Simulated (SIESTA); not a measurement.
The system is TiSi.

```
Ti Si
1.0
     1.81618   -2.11762    0.00000
     1.81618    2.11762    0.00000
     0.00000    0.00000    3.80393
Ti Si
1 1
Cartesian
  1.8162 0.0000 0.0000
  0.0000 0.0000 1.9020
```

The cell comes from a database or a generator and needn't be the stable form of this composition.

```yaml
Program: SIESTA 5.4.2
Task: single point
Functional: PBE
Potentials_or_basis: PseudoDojo 0.4 standard (PBE files)
Basis: DZP (energy shift 0.002 Ry)
Grid_cutoff: 800 Ry
Energy_shift: 0.002 Ry
k_mesh: 10 × 10 × 7
Occupations: fermi-dirac, width 0.05 eV
Spin: no spin polarisation
```

On this cell: pressure 0.5 GPa; largest force under 0.003 eV/Å; band gap on the k mesh none (metal or under the smearing width).

The same run follows on a disturbed copy (atoms moved at random, drawn with an rms of 0.05 Å):

```xyz
2
Lattice="1.8162 -2.1176 0.0000 1.8162 2.1176 0.0000 0.0000 0.0000 3.8039" Properties=species:S:1:pos:R:3 pbc="T T T"
Ti    1.8313    0.0195   -0.0248
Si    0.0205   -0.0064    1.8620
```

Question: What does the disturbed cell give?

Answer: The energy (extrapolated to zero smearing) moves by +0.8 meV/atom; pressure 0.5 GPa; largest force 0.145 eV/Å; band gap on the k mesh none (metal or under the smearing width).

Forces in eV/Å, atoms in the order of the input:
```
Ti   0.034 -0.031 -0.137
Si  -0.034  0.031  0.137
```

Stress tensor (GPa, compression positive):
```
0.02 0.00 0.00
0.00 0.09 0.04
0.00 0.04 1.39
```

Caveats: semicore shells carry a single zeta, which can move pressures by several GPa and volumes by a few percent; the basis of atomic orbitals isn't converged, which shifts pressures, moduli and gaps.

Two timed runs behind this (PBE single point; inputs of 2 atoms) took 4.1 min of wall time each, on one thread of Arm Neoverse N1. Launch command: `siesta TiSi.fdf > TiSi.out 2>&1`. The hosts were shared, so the times are rough.
